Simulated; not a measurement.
The structure is an experimental refinement, used without relaxation.

TaAl$_{3}$: DFT, PBE, all-electron LAPW, scalar-relativistic.

Command: `dft run input.yaml --threads 1 --pin off --max-ram 4096MiB --backend cpu --events-out ev --progress --plain --runs-dir out` The run took 2.7 min on 1 thread of Arm Neoverse V2 (shared host), peak memory 1.4 GiB.

```yaml
crystal:
  lattice:
    - [-1.9206, 1.9206, 4.2701]
    - [1.9206, -1.9206, 4.2701]
    - [1.9206, 1.9206, -4.2701]
  atoms:
    - { symbol: Ta, position: [0.5, 0.5, 0.0] }
    - { symbol: Al, position: [0.0, 0.0, 0.0] }
    - { symbol: Al, position: [0.75, 0.25, 0.5] }
    - { symbol: Al, position: [0.25, 0.75, 0.5] }
kpoints:
  mp_grid: { grid: [15, 15, 15] }
  band_path:
    path:
      - [0.0, 0.0, 0.0]
      - [0.0, 0.0, 0.5]
      - [0.25, 0.25, 0.25]
      - [0.0, 0.5, 0.0]
      - [0.0, 0.0, 0.0]
      - [0.5, 0.5, -0.5]
      - [0.3005752183, 0.6994247817, -0.3005752183]
      - [-0.3005752183, 0.3005752183, 0.3005752183]
      - [0.0, 0.0, 0.0]
    npoints: 14
scf:
  occupations: { method: fermi_dirac, width: 0.05 }
hamiltonian:
  xc: pbe
  pseudopotentials: { kind: all_electron, lapw: { basis_error: 0.001 } }
output:
  forces: true
  stress: true
  eigenvalues: true
  populations: true
  dos: { projected: true, de: 0.2, e_range: [-14, 8] }
```

Output:

```
Ta: projections on atomic orbitals take those of the free atom 1s2 2s2 2p6 3s2 3p6 3d10 4s2 4p6 4d10 4f14 5s2 5p6 5d3 6s2, of charge +0.00 (hamiltonian.pseudopotentials.projection_atoms)
Al: projections on atomic orbitals take those of the free atom 1s2 2s2 2p6 3s2 3p1, of charge +0.00 (hamiltonian.pseudopotentials.projection_atoms)
LAPW: plane waves up to 7.680 Å⁻¹, error target 1.0e-3 eV per atom; small_component_spin mean_spin; Al in spheres of 1.198 Å, 11 of its electrons in bands, Dirac shells []; Ta in spheres of 1.518 Å, 37 of its electrons in bands, Dirac shells []
Engine: dft
Pseudopotentials: kind: all_electron
Pseudopotential: Ta, LAPW, valence charge 37, Koelling and Harmon's equation, gaussian nucleus
Pseudopotential: Al, LAPW, valence charge 11, Koelling and Harmon's equation, gaussian nucleus
Functional definition: PBE
  parameter kappa = 0.804
  parameter beta = 0.06672455060314922
  exchange = pbe_x(kappa = kappa, mu = beta*pi^2/3)
  correlation = pbe_c(beta = beta)
Crystal: 4 atoms, lattice volume = 63.005 Å³
Basis set: ecut = 224.7247155039848 eV, 471 PW (Γ), FFT grids on a1+a3, a2+a3, a3, exchange–correlation at level 2
Bands: 42, of which v1, the nominal top of the filled ones, is band 35 counted from 1 (34 counted from 0)
Symmetry: 16 space group operations
Space group: I4/mmm (ITA 139), of the structure as read, at distance tolerance 4.0e-5 Å
k-points: 288 of 3375
Non-local potential: Ta, projectors of the file, none
Non-local potential: Al, projectors of the file, none
Initial density: superposition of atomic densities (chi_scale 0.1, normalization cell, long waves kept (reshape's long-wave potential 0.00 eV rms))
Initial wavefunctions: plane waves of lowest kinetic energy (no species holds an atomic orbital)
Functional: x = pbe(κ = 0.804, μ = 0.2195149727645171), c = pbe(β = 0.06672455060314922)
iter 1 solved again at ethr=4.69e-4 eV; its pass at ethr=1.00e-1 eV (dr2=3.28e-1 eV) is discarded
SCF iter   1: F=—  HF=-444393.151995 eV  |F-HF|=—  |Δ(HF+E_count)|=         —  Δρ=2.38e-2  dr2=3.29e-1  ethr=4.69e-4  ⟨swp⟩=2.3  Hψ=79384  notcnv=0
preconditioner: auto → Kerker (q_TF=auto, 2.777 Å⁻¹)  [metal: Δε(μ)=0.016 eV  Ē_g=14.805 eV  σ=0.050 eV  W_gap=0.08  n_scr=30 (ndim 8)  ℏωp=24.8 eV  f_vac=0.000  D(μ)=0.67/eV (n_scr^D=0)]
SCF iter   2: F=—  HF=-444393.033189 eV  |F-HF|=—  |Δ(HF+E_count)|=   1.19e-1  Δρ=1.72e-2  dr2=2.91e-1  ethr=4.69e-4  ⟨swp⟩=2.0  Hψ=36259  notcnv=0
SCF iter   3: F=—  HF=-444392.970931 eV  |F-HF|=—  |Δ(HF+E_count)|=   6.23e-2  Δρ=9.75e-3  dr2=6.59e-2  ethr=4.16e-4  ⟨swp⟩=2.0  Hψ=35871  notcnv=0
SCF iter   4: F=—  HF=-444392.944108 eV  |F-HF|=—  |Δ(HF+E_count)|=   2.68e-2  Δρ=3.42e-3  dr2=9.62e-3  ethr=9.41e-5  ⟨swp⟩=2.0  Hψ=34327  notcnv=0
SCF iter   5: F=—  HF=-444392.946154 eV  |F-HF|=—  |Δ(HF+E_count)|=         —  Δρ=1.03e-3  dr2=1.03e-3  ethr=1.37e-5  ⟨swp⟩=2.0  Hψ=34333  notcnv=0
the basis was enlarged: its passes take 539.2 KiB over the memory plan, 1 of 1 planned eigensolver slots
iter 6 solved again at ethr=7.27e-8 eV; its pass at ethr=1.47e-6 eV (dr2=5.09e-5 eV) is discarded
SCF iter   6: F=—  HF=-444392.943253 eV  |F-HF|=—  |Δ(HF+E_count)|=   2.90e-3  Δρ=3.22e-4  dr2=5.08e-5  ethr=7.27e-8  ⟨swp⟩=2.0  Hψ=59166  notcnv=0
SCF iter   7: F=—  HF=-444392.943249 eV  |F-HF|=—  |Δ(HF+E_count)|=   3.84e-6  Δρ=1.36e-4  dr2=1.01e-5  ethr=7.25e-8  ⟨swp⟩=2.0  Hψ=34331  notcnv=0
SCF iter   8: F=—  HF=-444392.943249 eV  |F-HF|=—  |Δ(HF+E_count)|=   2.22e-7  Δρ=3.57e-5  dr2=1.47e-6  ethr=1.45e-8  ⟨swp⟩=2.0  Hψ=34331  notcnv=0
SCF iter   9: F=—  HF=-444392.943249 eV  |F-HF|=—  |Δ(HF+E_count)|=   3.30e-7  Δρ=1.12e-5  dr2=1.45e-7  ethr=2.10e-9  ⟨swp⟩=2.0  Hψ=34331  notcnv=0
SCF iter  10: F=-444392.943249 eV  HF=-444392.943249 eV  |F-HF|=2.74e-9  |Δ(HF+E_count)|=   2.21e-8  Δρ=2.68e-6  dr2=7.15e-9  ethr=2.07e-10  ⟨swp⟩=2.0  Hψ=34331  notcnv=0
SCF 1 converged in 10 iterations: F = -444392.943249 eV  dr2 = 7.15e-9
NSCF: frozen V_eff on 113 k-points
SCF converged after 10 iterations
Free energy (F): -444392.943249 eV
Harris-Foulkes:  -444392.943249 eV  (|F-HF|=2.74e-9)
Internal energy: -444392.937390 eV  (E = F + TS)
E sigma→0 (E₀):  -444392.940319 eV
Entropy (-TS):   -0.005859 eV (-1.465 meV/atom)
Fermi energy:    15.043160 eV
--- Per-component energies (eV) ---
  E_band       = -3562.825205
  E_kinetic    = 493799.500509
  E_xc         = -10147.893843
  E_electrostatic = -928044.544056  (all electrons and nuclei)
  E_smearing   = -0.005859  (= −TS)
  E_closure    = 0.000000  (closes the sum)
  E_atoms      = -444370.718327  (free atoms, spherical and without spin; not in F)
  Σ components = -444392.943249   (vs F -444392.943249, Δ=0.00e0)
  Basis errors (estimates in eV, not in F): energy 3.4e-4 per atom: plane waves 2.9e-4 (1.6e-4 summed), levels above the bands 1.2e-51, relativity 2.0e-8, radial functions 4.5e-5, core shells 2.2e-7; eigenvalues (radial functions only) 1.2e-6; not estimated: angular momenta, meshes, grids; target (lapw.basis_error) 1.0e-3; muffin-tin radii Al 1.198 Å, Ta 1.518 Å
--- Forces (eV/Å), atoms counted from 1 ---
  atom   1  Ta    -0.00000000     0.00000000     0.00000000
  atom   2  Al    -0.00000000     0.00000000     0.00000000
  atom   3  Al     0.00000000    -0.00000000     0.00000000
  atom   4  Al     0.00000000    -0.00000000     0.00000000
  max |Σ_I F_I| component: 4.34e-18 eV/Å
--- Stress (GPa, compression-positive) ---
        1.672147       0.000000      -0.000000
        0.000000       1.672147      -0.000000
       -0.000000      -0.000000       1.331732
  P = ⅓ Tr σ = 1.5587 GPa (15.587 kbar)
--- Band table (eV; the first three rows and the last of 288) ---
  k-point 0: bands = ["-201.6511", "-201.6098", "-201.6017", "-201.5914", "-201.5914", "-88.0793", "-87.9517", "-87.9477", "-52.6170", "-49.5887", "-49.5165", "-49.5165", "-49.4267", "-49.4267", "-49.4066", "-49.4066", "-49.3953", "-49.3919", "-19.2345", "-19.2345", "-19.0614", "-4.5217", "-4.5217", "-4.4867", "-4.4614", "-4.4595", "-4.4595", "-4.4538", "4.1011", "11.0130", "12.0267", "12.1855", "12.7961", "12.7961", "15.1982", "16.3225", "16.3225", "16.7517", "17.0028", "19.4094", "19.9631", "19.9631"]
  k-point 1: bands = ["-201.6511", "-201.6098", "-201.6017", "-201.5914", "-201.5914", "-88.0793", "-87.9516", "-87.9478", "-52.6169", "-49.5887", "-49.5166", "-49.5165", "-49.4268", "-49.4258", "-49.4076", "-49.4065", "-49.3953", "-49.3919", "-19.2367", "-19.2363", "-19.0611", "-4.5217", "-4.5217", "-4.4866", "-4.4613", "-4.4596", "-4.4596", "-4.4538", "4.2025", "11.1062", "11.7953", "12.1504", "12.5133", "13.0412", "14.6148", "16.4521", "16.5149", "16.9082", "17.1497", "19.5583", "19.9887", "20.2300"]
  k-point 2: bands = ["-201.6511", "-201.6098", "-201.6017", "-201.5914", "-201.5914", "-88.0793", "-87.9513", "-87.9480", "-52.6168", "-49.5887", "-49.5166", "-49.5165", "-49.4270", "-49.4231", "-49.4103", "-49.4063", "-49.3951", "-49.3921", "-19.2427", "-19.2414", "-19.0603", "-4.5219", "-4.5218", "-4.4862", "-4.4611", "-4.4598", "-4.4597", "-4.4540", "4.5034", "11.3741", "11.4425", "11.8976", "12.0689", "13.3853", "13.5661", "16.6723", "16.7809", "16.7810", "18.0618", "19.5288", "20.1123", "20.6802"]
  k-point 287: bands = ["-201.6511", "-201.6098", "-201.6017", "-201.5914", "-201.5914", "-88.0793", "-87.9516", "-87.9477", "-52.6171", "-49.5884", "-49.5167", "-49.5167", "-49.4263", "-49.4263", "-49.4069", "-49.4069", "-49.3955", "-49.3919", "-19.2370", "-19.2348", "-19.0665", "-4.5219", "-4.5217", "-4.4863", "-4.4611", "-4.4599", "-4.4598", "-4.4540", "6.2360", "6.4107", "11.4892", "13.1364", "13.5984", "14.3235", "14.9229", "15.0128", "15.4545", "18.0739", "20.1752", "20.3372", "20.7026", "20.7686"]
--- Löwdin populations: 4 sites ---
  site symbol       q [e]
     0     Ta     72.9092
     1     Al     12.9363
     2     Al     13.0094
     3     Al     13.0094
  spilling = 0.001213 (of n_electrons = 112.000000)
```

populations.tsv:

```
# site	symbol	l	j	q
# orbitals = lowdin
# n_electrons = 112.000000
# spilling = 0.001213
# projection_atom_Ta: 1s2 2s2 2p6 3s2 3p6 3d10 4s2 4p6 4d10 4f14 5s2 5p6 5d3 6s2
# projection_atom_Al: 1s2 2s2 2p6 3s2 3p1
0	Ta	0_1S	-	1.999999
0	Ta	0_2S	-	1.999959
0	Ta	0_3S	-	1.999476
0	Ta	0_4S	-	1.994721
0	Ta	0_5S	-	1.924029
0	Ta	0_6S	-	0.455831
0	Ta	1_2P	-	6.000000
0	Ta	1_3P	-	5.999997
0	Ta	1_4P	-	5.999826
0	Ta	1_5P	-	5.977585
0	Ta	2_3D	-	10.000000
0	Ta	2_4D	-	9.999932
0	Ta	2_5D	-	4.559296
0	Ta	3_4F	-	13.998523
1	Al	0_1S	-	1.999767
1	Al	0_2S	-	1.979831
1	Al	0_3S	-	0.921952
1	Al	1_2P	-	5.993885
1	Al	1_3P	-	2.040829
2	Al	0_1S	-	1.999757
2	Al	0_2S	-	1.979097
2	Al	0_3S	-	0.798974
2	Al	1_2P	-	5.993751
2	Al	1_3P	-	2.237789
3	Al	0_1S	-	1.999757
3	Al	0_2S	-	1.979097
3	Al	0_3S	-	0.798974
3	Al	1_2P	-	5.993751
3	Al	1_3P	-	2.237789
```
